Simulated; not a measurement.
# AlH3: a single-point run

The task is a single point on AlH3 that gives the gradients at the nuclei.

Program: an electronic-structure code. Level of theory: DFT, PBE, plane-wave PAW, default files, scalar-relativistic. These are calculated values, not measurements.

**1. Starting point**

The structure is orthorhombic, space group Pnnm (No. 58). The conventional cell has a = 4.303 Å, b = 5.872 Å, c = 4.598 Å, α = 90.00°, β = 90.00°, γ = 90.00°. Al (site symmetry m) has 6 H at 1.34 to 1.40 Å as nearest neighbours. Al (site symmetry 2/m) has 6 H at 1.37 to 1.39 Å as nearest neighbours. H (site symmetry 1) has 2 Al at 1.37 Å as nearest neighbours. H (site symmetry m) has 2 Al at 1.37 to 1.40 Å as nearest neighbours. Around H (site symmetry m) lie 2 Al at 1.35 to 1.39 Å. H (site symmetry 2/m) has 2 Al at 1.34 Å as nearest neighbours.

Coordinates:

```cif
data_structure
_symmetry_space_group_name_H-M 'P 1'
_symmetry_Int_Tables_number 1
_cell_length_a 4.3033
_cell_length_b 5.8723
_cell_length_c 4.5981
_cell_angle_alpha 90.000
_cell_angle_beta 90.000
_cell_angle_gamma 90.000
_cell_volume 116.20
loop_
_atom_site_label
_atom_site_type_symbol
_atom_site_fract_x
_atom_site_fract_y
_atom_site_fract_z
_atom_site_occupancy
Al1 Al 0.71222 0.91434 0.00000 1
Al2 Al 0.28778 0.08566 0.00000 1
Al3 Al 0.21222 0.58566 0.50000 1
Al4 Al 0.50000 0.00000 0.50000 1
Al5 Al 0.78778 0.41434 0.50000 1
Al6 Al 0.00000 0.50000 0.00000 1
H1 H 0.29722 0.08403 0.29835 1
H2 H 0.59819 0.13791 0.00000 1
H3 H 0.32566 0.80090 0.50000 1
H4 H 0.70278 0.91597 0.29835 1
H5 H 0.17434 0.30090 0.00000 1
H6 H 0.09819 0.36209 0.50000 1
H7 H 0.20278 0.58403 0.20165 1
H8 H 0.90181 0.63791 0.50000 1
H9 H 0.67434 0.19910 0.50000 1
H10 H 0.00000 0.00000 0.00000 1
H11 H 0.40181 0.86209 0.00000 1
H12 H 0.82566 0.69910 0.00000 1
H13 H 0.79722 0.41597 0.20165 1
H14 H 0.20278 0.58403 0.79835 1
H15 H 0.70278 0.91597 0.70165 1
H16 H 0.79722 0.41597 0.79835 1
H17 H 0.29722 0.08403 0.70165 1
H18 H 0.50000 0.50000 0.50000 1
```

**2. Input and run**

Input file input.yaml:

```yaml
crystal:
  lattice:
    - [4.30329506, 0.0, 0.0]
    - [0.0, 5.87230666, 0.0]
    - [0.0, 0.0, 4.59813905]
  atoms:
    - { symbol: Al, position: [0.71222231, 0.9143389, 0.0] }
    - { symbol: Al, position: [0.28777769, 0.0856611, 0.0] }
    - { symbol: Al, position: [0.21222231, 0.5856611, 0.5] }
    - { symbol: Al, position: [0.5, 0.0, 0.5] }
    - { symbol: Al, position: [0.78777769, 0.4143389, 0.5] }
    - { symbol: Al, position: [0.0, 0.5, 0.0] }
    - { symbol: H, position: [0.29722261, 0.0840336, 0.29835157] }
    - { symbol: H, position: [0.59819365, 0.13791224, 0.0] }
    - { symbol: H, position: [0.32566051, 0.80089954, 0.5] }
    - { symbol: H, position: [0.70277739, 0.9159664, 0.29835157] }
    - { symbol: H, position: [0.17433949, 0.30089954, 0.0] }
    - { symbol: H, position: [0.09819365, 0.36208776, 0.5] }
    - { symbol: H, position: [0.20277739, 0.5840336, 0.20164843] }
    - { symbol: H, position: [0.90180635, 0.63791224, 0.5] }
    - { symbol: H, position: [0.67433949, 0.19910046, 0.5] }
    - { symbol: H, position: [0.0, 0.0, 0.0] }
    - { symbol: H, position: [0.40180635, 0.86208776, 0.0] }
    - { symbol: H, position: [0.82566051, 0.69910046, 0.0] }
    - { symbol: H, position: [0.79722261, 0.4159664, 0.20164843] }
    - { symbol: H, position: [0.20277739, 0.5840336, 0.79835157] }
    - { symbol: H, position: [0.70277739, 0.9159664, 0.70164843] }
    - { symbol: H, position: [0.79722261, 0.4159664, 0.79835157] }
    - { symbol: H, position: [0.29722261, 0.0840336, 0.70164843] }
    - { symbol: H, position: [0.5, 0.5, 0.5] }
kpoints:
  mp_grid: { grid: [5, 4, 5] }
scf:
  occupations: { method: fermi_dirac, width: 0.02 }
  max_iter: 100
hamiltonian:
  xc: pbe
  pseudopotentials: { kind: paw }
output:
  forces: true
  stress: true
  populations: true
  efg:
    quadrupole_moments_barn: { Al: 0.1466, H: 0.00285783 }
    contact_densities: true
```

Command:

```bash
dft run input.yaml --threads 1 --pin off --max-ram 2560MiB --backend cpu --events-out ev --progress --plain --runs-dir out
```

Output, cut to the lines that bear on the results:

```text
Warning: RAYON_NUM_THREADS=1 ignored (pool sized by the plan → 1); use --threads N
[...]
Pseudopotentials: kind: paw
Pseudopotential: Al, paw, valence charge 3, recommended cutoff 420 eV (normal), Al.paw
Pseudopotential: H, paw, valence charge 1, recommended cutoff 420 eV (normal), H.paw
Functional definition: PBE
[...]
Crystal: 24 atoms, lattice volume = 116.196 Å³
Basis set: ecut = 420 eV, 2255 PW (Γ), exchange–correlation on 60×80×64 points (8 copies of the dense FFT grid, shifted against one another)
Bands: 42, of which v1, the nominal top of the filled ones, is band 18 counted from 1 (17 counted from 0)
Symmetry: 8 space group operations
Space group: Pnnm (ITA 58), of the structure as read, at distance tolerance 4.9e-5 Å
k-points: 27 of 100
[...]
SCF iter   1: F=—  HF=-3479.916076 eV  |F-HF|=—  |Δ(HF+E_count)|=         —  Δρ=2.11e-2  dr2=4.21e-1  ethr=1.77e-3  ⟨swp⟩=6.9  Hψ=6533  notcnv=0  defer=236
[...]
SCF iter   6: F=-3479.752679 eV  HF=-3479.752679 eV  |F-HF|=2.64e-8  |Δ(HF+E_count)|=   1.74e-6  Δρ=5.71e-6  dr2=2.99e-8  ethr=2.78e-10  ⟨swp⟩=14.3  Hψ=8239  notcnv=0
[...]
SCF converged after 6 iterations
Free energy (F): -3479.752679 eV
[...]
E sigma→0 (E₀):  -3479.752679 eV
Fermi energy:    7.808421 eV
[...]
--- Forces (eV/Å), atoms counted from 1 ---
  atom   1  Al     3.33804037    -2.15803326     0.00000000
  atom   2  Al    -3.33804037     2.15803326     0.00000000
  atom   3  Al     3.33804037     2.15803326     0.00000000
[...]
            electrostatic potential = -44.424199 V   contact ρ = 4.135514 e/Å³
[...]
            electrostatic potential = -44.237530 V   contact ρ = 4.241079 e/Å³
[...]
            electrostatic potential = -44.046004 V   contact ρ = 4.391347 e/Å³
[...]
            electrostatic potential = -44.424199 V   contact ρ = 4.135514 e/Å³
[...]
            electrostatic potential = -44.237530 V   contact ρ = 4.241079 e/Å³
[...]
            electrostatic potential = -44.309131 V   contact ρ = 4.235114 e/Å³
[...]
            electrostatic potential = -44.309131 V   contact ρ = 4.235114 e/Å³
[...]
            electrostatic potential = -44.309131 V   contact ρ = 4.235114 e/Å³
[...]
            electrostatic potential = -44.309131 V   contact ρ = 4.235114 e/Å³
[...]
            electrostatic potential = -44.309131 V   contact ρ = 4.235114 e/Å³
[...]
            electrostatic potential = -44.046004 V   contact ρ = 4.391347 e/Å³
--- Band table (eV; the first three rows and the last of 27) ---
[...]
--- Löwdin populations: 24 sites ---
  site symbol       q [e]
     0     Al      2.0780
     1     Al      2.0780
     2     Al      2.0780
     3     Al      2.0445
     4     Al      2.0780
     5     Al      2.0445
     6      H      1.2843
     7      H      1.2509
     8      H      1.3105
     9      H      1.2843
    10      H      1.3105
    11      H      1.2509
    12      H      1.2843
    13      H      1.2509
    14      H      1.3105
    15      H      1.3271
    16      H      1.2509
    17      H      1.3105
    18      H      1.2843
    19      H      1.2843
    20      H      1.2843
    21      H      1.2843
    22      H      1.2843
    23      H      1.3271
  spilling = 0.011802 (of n_electrons = 36.000000)
```

It took 13 s on 1 thread of AMD EPYC 7R13 (Zen 3), shared host; peak memory 0.47 GiB.

**3. Checking the result**

The program finished normally. It gives a pressure of 142 GPa and a largest force of 5.5 eV/Å, which is large; a structure far from rest gives such values too, whatever the setting.

The structure was scaled down until the atoms press into each other. The shortest distance in the input is 1.34 Å, between atoms 1 (Al) and 16 (H).

Remedy: use the intended lattice or bond lengths.

**4. Second run, to compare**

Other changes include scf.max_iter, output requests.

input.yaml: that of step 2 with these lines changed.

```diff
@@ -2,5 +2,5 @@
   lattice:
-    - [4.30329506, 0.0, 0.0]
-    - [0.0, 5.87230666, 0.0]
-    - [0.0, 0.0, 4.59813905]
+    - [5.37911882, 0.0, 0.0]
+    - [0.0, 7.34038332, 0.0]
+    - [0.0, 0.0, 5.74767381]
   atoms:
@@ -34,3 +34,2 @@
   occupations: { method: fermi_dirac, width: 0.02 }
-  max_iter: 100
 hamiltonian:
@@ -45 +44,5 @@
     contact_densities: true
+  write_density: true
+  write_potential: true
+  elf: true
+  volumetric_format: npy
```

Command:

```bash
dft run input.yaml --threads 1 --pin off --max-ram 2560MiB --backend cpu --events-out ev --progress --plain --runs-dir out
```

From the output:

```text
[...]
Basis set: ecut = 420 eV, 4411 PW (Γ), exchange–correlation on 72×100×80 points (8 copies of the dense FFT grid, shifted against one another)
[...]
k-points: 27 of 100
[...]
SCF iter   1: F=—  HF=-3510.649149 eV  |F-HF|=—  |Δ(HF+E_count)|=         —  Δρ=3.09e-3  dr2=3.04e-2  ethr=1.77e-3  ⟨swp⟩=6.3  Hψ=5967  notcnv=0  defer=237
preconditioner: auto → Resta (q_TF=auto, 2.007 Å⁻¹)  ε∞=2.7  [insulator: Δε(μ)=3.400 eV  Ē_g=11.183 eV  σ=0.020 eV  W_gap=1.00  n_scr=28 (ndim 8)  ℏωp=14.8 eV  f_vac=0.005  D(μ)=0.00/eV (n_scr^D=0)  ε∞_Penn≈2.7]
SCF iter   2: F=—  HF=-3510.643153 eV  |F-HF|=—  |Δ(HF+E_count)|=   6.00e-3  Δρ=1.38e-3  dr2=6.32e-3  ethr=8.44e-5  ⟨swp⟩=2.0  Hψ=1547  notcnv=0  defer=468
[...]
SCF iter   5: F=—  HF=-3510.642575 eV  |F-HF|=—  |Δ(HF+E_count)|=   6.46e-5  Δρ=1.13e-5  dr2=3.98e-7  ethr=2.33e-8  ⟨swp⟩=2.0  Hψ=1152  notcnv=0  defer=468
SCF iter   6: F=-3510.642575 eV  HF=-3510.642575 eV  |F-HF|=2.82e-8  |Δ(HF+E_count)|=   6.79e-7  Δρ=2.44e-6  dr2=2.26e-8  ethr=2.78e-10  ⟨swp⟩=18.1  Hψ=9602  notcnv=0
[...]
SCF converged after 6 iterations
Free energy (F): -3510.642575 eV
[...]
E sigma→0 (E₀):  -3510.642575 eV
Fermi energy:    2.309424 eV
[...]
  P = ⅓ Tr σ = 2.1296 GPa (21.296 kbar)
[...]
```

Run time: 21 s. Hardware: 1 thread of AMD EPYC 7R13 (Zen 3), shared host; peak memory 0.58 GiB.

The printed gradients, by site:

| site | atoms | first shell | V_zz (10²¹ V/m²) | η | C_Q (MHz) |
| --- | --- | --- | --- | --- | --- |
| Al1 | 1, 2, 3, 5 | 6 H at 1.67–1.75 Å | -0.78 | 0.55 | -2.77 (²⁷Al) |
| Al4 | 4, 6 | 6 H at 1.71–1.74 Å | 0.98 | 0.16 | 3.48 (²⁷Al) |
| H7 | 7, 10, 13, 19, … | 2 Al at 1.71–1.72 Å, angle 134°; also 1 Al at 3.08 Å | 1.22 | 0.23 | 0.084 (²H) |
| H8 | 8, 12, 14, 17 | 2 Al at 1.71–1.75 Å, angle 98°; also 2 Al at 3.09 Å | -0.63 | 0.82 | -0.044 (²H) |
| H9 | 9, 11, 15, 18 | 2 Al at 1.69–1.74 Å, angle 168° | 1.50 | 0.02 | 0.104 (²H) |
| H16 | 16, 24 | 2 Al at 1.67 Å, angle 180° | 1.75 | 0.00 | 0.121 (²H) |

C_Q = eQV_zz/h, which is 24.18 MHz for Q = 1 b and V_zz = 10²¹ V/m²; η = (V_xx − V_yy)/V_zz. Nuclear quadrupole moments: year-2017 set (Pyykkö).

```
       run     ending  energy change  pressure (GPa)  gap (eV)  force (eV/Å)  cycles  time
 first try  converged  +1.29 eV/atom           141.5      4.04          5.52       6  13 s
second try  converged              0             2.1      3.40          0.15       6  21 s
```

**5. Outcome**

```
                           quantity                    value
                          first try  converged, 6 SCF cycles
                 fault in the input       structure squeezed
                         second try  converged, 6 SCF cycles
energy (zero set by the potentials)            -3510.6426 eV
                           pressure                 2.13 GPa
                    gap on the mesh                  3.40 eV
                      largest force               0.151 eV/Å
               largest V_zz in size  1.75 × 10²¹ V/m² at H16
```

**Reading.** Both runs converge, but the first lies +1.29 eV/atom from the second; on mending, the pressure goes from 141.5 to 2.1 GPa, the gap on the mesh goes from 4.04 to 3.40 eV, the largest force goes from 5.52 to 0.15 eV/Å. Only the second answers the question as it was meant. The largest force in the second run is 0.151 eV/Å, so the atoms are not at their relaxed places.

These are semilocal Kohn-Sham gaps, which aren't the measured quantity. Such gaps usually fall short of the measured ones.
